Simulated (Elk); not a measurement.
Bands of NiPt

```
Ni Pt
1.0
     2.70994    0.00000    0.00000
     0.00000    2.70994    0.00000
     0.00000    0.00000    3.57832
Ni Pt
1 1
Cartesian
  1.3550 1.3550 1.7892
  0.0000 0.0000 0.0000
```

Atoms are numbered in the order listed.

The cell is the one relaxed in the Materials Project (mp-945), not relaxed further here; entries there can be hypothetical.

Runs of this kind can end on a higher state of the open shell or of the magnetic order, so this needn't be the ground state of the method.

Spin–orbit coupling is left out, though it moves levels of the heavy atoms by tenths of an eV or more.

The calculation used DFT, PBE, all-electron APW+lo, Dirac cores, scalar-relativistic bands in Elk 11.2.3 with local patches.

Sampling and basis: a Γ-centred 11×11×8 k mesh, Fermi–Dirac smearing of 0.0544 eV, R·Kmax = 8 on the mean sphere radius, lmax = 10, spin-polarised from start moments Ni1 up, Pt2 up, ending with a cell moment of 1.00 μB; no run of a second program bears this one out, and levels, gaps and moments can depend on Elk's basis and start.

Points in fractions of the reciprocal vectors of this cell: Γ (0, 0, 0), X (0, 0.5, 0), M (0.5, 0.5, 0), Z (0, 0, 0.5), R (0, 0.5, 0.5), A (0.5, 0.5, 0.5). The path joins them by straight lines in the order Γ–X–M–Γ–Z–R–A–Z–X; legs that retrace an earlier one aren't tabulated. Energies are in eV from the Fermi level.

**Question.** Is there a gap?

**Answer.** none: bands cross the Fermi level, a metal.

**Question.** List the levels between -8 and 6 eV at the symmetry points.

**Answer.** 
Γ spin-up: -6.09, -6.05, -3.10 (×2), -2.17, -1.67, -1.06, -0.21, -0.08 (×2), 2.99
Γ spin-down: -5.90, -5.89, -2.59 (×2), -1.67, -1.14, -0.63, 0.26, 0.62 (×2), 3.01
X spin-up: -6.21, -4.67, -4.42, -4.08, -2.74, -2.62, -2.50, -1.80, -1.66, -1.47, 0.32, 2.28
X spin-down: -6.13, -4.47, -4.28, -3.94, -2.43, -2.06, -1.97, -1.20, -1.08, -0.74, 0.79, 2.47
M spin-up: -6.83, -5.37 (×2), -5.24, -0.67, -0.61, -0.14, -0.09 (×2), 0.76, 1.57 (×2)
M spin-down: -6.69, -5.01 (×2), -4.96, -0.12, -0.05, 0.37, 0.69 (×2), 1.02, 1.57 (×2)
Z spin-up: -7.70, -5.66, -5.55, -2.81, -2.28, -2.10 (×2), -1.82 (×2), -1.67, -1.22, -0.70
Z spin-down: -7.66, -5.51, -5.49, -2.32, -2.11, -1.85 (×2), -1.23, -0.93 (×2), -0.48, -0.45
R spin-up: -6.56, -6.27, -3.53, -3.10, -3.06, -2.08, -0.70, -0.46, -0.43, -0.32, -0.14, -0.07, 5.09
R spin-down: -6.39, -6.05, -3.15, -2.68, -2.66, -1.60, -0.45, -0.32, -0.14, 0.30, 0.36, 0.50, 5.44
A spin-up: -6.10, -4.92 (×2), -3.24, -2.88 (×2), -1.39, -1.37, -0.67, 0.77
A spin-down: -5.97, -4.75 (×2), -2.69, -2.16 (×2), -1.17, -0.91, -0.05, 1.02

The Elk run behind this (2 atoms in its input) took 10 min (wall time) on one thread of AMD EPYC 7R13 (Zen 3). The command was `OMP_NUM_THREADS=1 elk`. The host was shared with other jobs.
